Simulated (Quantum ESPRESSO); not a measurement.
Set up this calculation in Quantum ESPRESSO 7.5, as the native input.

- Task: single point
- Functional: PBE
- Potentials or basis: SSSP 1.3 efficiency PBE
- Cutoff: 748 eV
- Density cutoff: 5987 eV
- k mesh: 8 × 8 × 8
- Occupations: fermi-dirac, width 0.05 eV
- Spin: no spin polarisation
- Mixing beta: 0.5
- Most SCF iterations: 120
- SCF threshold: 4e-10 Ry

BiO:

```
Bi O
1.0
     1.99990    1.15464    3.12233
    -1.99990    1.15464    3.12233
     0.00000   -2.30928    3.12233
Bi O
1 1
Direct
  0.00727 0.00727 0.00727
  0.26773 0.26773 0.26773
```

The cell comes from a database or a generator and needn't be the stable form of this composition.

The input as run:

pw.in

```
&CONTROL
  calculation = 'scf'
  prefix = 'pwscf'
  outdir = './tmp'
  pseudo_dir = './pseudo'
  tprnfor = .true.
  tstress = .true.
  disk_io = 'nowf'
/
&SYSTEM
  ibrav = 0
  nat = 2
  ntyp = 2
  ecutwfc = 55
  ecutrho = 440
  nbnd = 17
  occupations = 'smearing'
  smearing = 'fd'
  degauss = 0.00367493
/
&ELECTRONS
  conv_thr = 4d-10
  electron_maxstep = 120
  mixing_beta = 0.5
/
ATOMIC_SPECIES
Bi   208.9804 Bi_pbe_v1.uspp.F.UPF
O     15.9990 O.pbe-n-kjpaw_psl.0.1.UPF
CELL_PARAMETERS angstrom
   1.9998985427    1.1546419620    3.1223286876
  -1.9998985427    1.1546419620    3.1223286876
   0.0000000000   -2.3092839240    3.1223286876
ATOMIC_POSITIONS crystal
Bi     0.0072720000    0.0072720000    0.0072720000
O      0.2677280000    0.2677280000    0.2677280000
K_POINTS automatic
8 8 8 0 0 0
```

Potentials or basis: SSSP 1.3 efficiency PBE.

Command:

```console
$ OMP_NUM_THREADS=1 mpirun -n 2 pw.x -nk 2 -in pw.in > pw.out
```

Results of the run:

```yaml
Pressure: 0.2 GPa
Largest_force: 0.015 eV/Å
Band_gap_on_the_k_mesh: none (metal or under the smearing width)
```

Caveat: spin-orbit coupling is left out, which moves the levels of the heavy elements; an odd number of electrons without spin polarisation forces a metal; a magnetic or distorted state may lie lower.

Run time: 21 s on 2 MPI ranks on AMD EPYC 7R43 64-Core Processor (Zen 3), on a shared host, peak memory 0.32 GiB a rank.
